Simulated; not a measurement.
This VN structure is the end of a relaxation. The cell was found from a structure generator's guess, not taken from experiment.

Level of theory: DFT PBE, scalar-relativistic, plane waves, PAW. Cutoff 420 eV, Γ-centred mesh, Gaussian smearing, collinear spin.

```
V N
1.0
     0.00000    2.22113    2.22113
     2.22113    0.00000    2.22113
     2.22113    2.22113    0.00000
V N
1 1
Direct
  0.50000 0.50000 0.50000
  0.25000 0.25000 0.25000
```

The zero of energy is the elements' standard structures at the same level (N₂ as a molecule); no fitted shifts are applied.

Problem. Find its symmetry and describe it.

Solution. F-43m (No. 216), the zinc blende type. Conventional cell: a = 4.442 Å. V is surrounded by 4 N at 1.92 Å; N has 4 V at 1.92 Å.

Problem. What is its formation energy per atom?

Solution. −0.84 eV/atom.

Problem. Is it a metal?

Solution. Yes, bands cross the Fermi level on the 22×22×22 mesh.

Problem. Which magnetic moments does it keep?

Solution. 0.37 μB per atom net, the space between the atoms included; by site: V 0.6 μB.

The last run used collinear spin, a 22×22×22 mesh for its 2-atom cell and Gaussian smearing of 0.10 eV. Another magnetic order may lie lower. A structure relaxed within its symmetry needn't be a true minimum. Another cell of VN relaxed alike but without spin, in P-6m2 (a Materials Project cell), lies 0.32 eV/atom lower, so this cell isn't the stable form at this level.

Wall time of the runs with 2 atoms in the input, where recorded: PBE single point, 8 s; PBE cell relaxation (3 runs), 24 s to 2.7 min each. They ran on one thread of Intel Xeon Platinum 8259CL (Skylake/Cascade Lake). Launch command: `dft run input.yaml --threads 1 --pin off --max-ram 2560MiB --backend cpu --events-out ev --progress --plain --runs-dir out`. Each time covers all that its run computed. The hosts were shared with other jobs. The program was a development build.
